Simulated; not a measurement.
# ZnNi, one cell by several methods

```xyz
2
Lattice="2.9083 0.0000 0.0000 0.0000 2.9083 0.0000 0.0000 0.0000 2.9083" Properties=species:S:1:pos:R:3 pbc="T T T"
Zn    1.4542    1.4542    1.4542
Ni    0.0000    0.0000    0.0000
```

Atoms are numbered in the order listed.

The geometry is COD entry 1523806, unchecked; take it as a test cell. It is an old determination, and later ones may differ.

Other magnetic orders may lie lower; this is the state that the run reached.

All numbers are computed: DFT, r2SCAN, PAW with the program's default frozen-core files, scalar-relativistic; DFT, r2SCAN, all-electron LAPW, scalar-relativistic.

For PAW: a Γ-centred 13×13×13 k mesh, Fermi–Dirac smearing of 0.05 eV, cutoff 500 eV, spin-polarised from start moments Ni2 1.5 μB; the PAW files were made with PBE, and the program remakes their frozen cores for this functional. LAPW targets a basis error of 0.5 meV/atom. The runs share mesh, smearing and spin set-up. Plane-wave (PAW) pressures include the program's estimate of the Pulay term.

Stress and pressure are positive in compression.

Levels count from the Fermi level.

| quantity | PAW | LAPW |
| --- | --- | --- |
| pressure (GPa) | -8.92 | -8.91 |
| moment of the cell (μB) | ? | ? |
| highest filled spin-up level at R (eV) | -0.887 | ? |
| lowest empty spin-up level at R (eV) | 5.073 | 5.085 |
| highest filled spin-up level at M (eV) | -0.914 | -0.937 |
| lowest empty spin-up level at M (eV) | 3.423 | 3.427 |
| highest filled spin-up level at Γ (eV) | -1.096 | -1.093 |
| lowest empty spin-up level at Γ (eV) | 7.476 | 7.475 |

Problem. Fill in "PAW" for the row "moment of the cell (μB)".

Solution. 0.187.

Problem. Fill in "LAPW" for the row "highest filled spin-up level at R (eV)".

Solution. -0.910.

Problem. Give the missing entry: row "moment of the cell (μB)", column "LAPW".

Solution. 0.193.

Run times: of two timed runs behind this (inputs of 2 atoms), the shorter took 14 s of wall time and the longer 45 s, on one thread (processor not recorded). The program was a development build.
